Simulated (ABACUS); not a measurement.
# TiRh in ABACUS: the effect of target pressure

The system is TiRh.

```
Rh Ti
1.0
     3.11520    0.00000    0.00000
     0.00000    3.11520    0.00000
     0.00000    0.00000    3.11520
Rh Ti
1 1
Direct
  0.00000 0.00000 0.00000
  0.50000 0.50000 0.50000
```

The cell comes from a database or a generator and needn't be the stable form of this composition.

Alike in all runs:

```yaml
Program: ABACUS 3.10.1
Task: relaxation of cell and atoms
Functional: PBE
Potentials_or_basis: PseudoDojo NC SR 0.4.1 PBE standard
Cutoff: 1211 eV
Density_cutoff: 4844 eV
Basis: plane waves
k_mesh: 6 × 6 × 6
Occupations: fermi-dirac, width 0.05 eV
Spin: no spin polarisation
```

Each run relaxes the cell or the atoms first.

| target pressure | relaxed volume (Å³/atom) |
| --- | --- |
| 0 GPa | 15.07 |
| 5 GPa | ? |
| 10 GPa | 14.37 |
| 20 GPa | 13.80 |
| 30 GPa | 13.34 |

Task: What does the run with target pressure 5 GPa give?

Result: Relaxed volume 14.69 Å³/atom.

Worked out: In Murnaghan's law V^(-B') rises as a straight line in P. The other rows fit best with B' = 4.1, V0 = 15.07 Å³/atom and B0 = 189 GPa, which gives 14.70 Å³/atom at 5 GPa, against the run's 14.69.

Time and hardware: 5 timed runs behind this (PBE cell relaxation; inputs of 2 atoms) took 10 to 96 s of wall time each (median 46 s), on 4 MPI ranks of Intel Xeon Platinum 8488C (Sapphire Rapids). The hosts were shared with other jobs, which can slow a run.
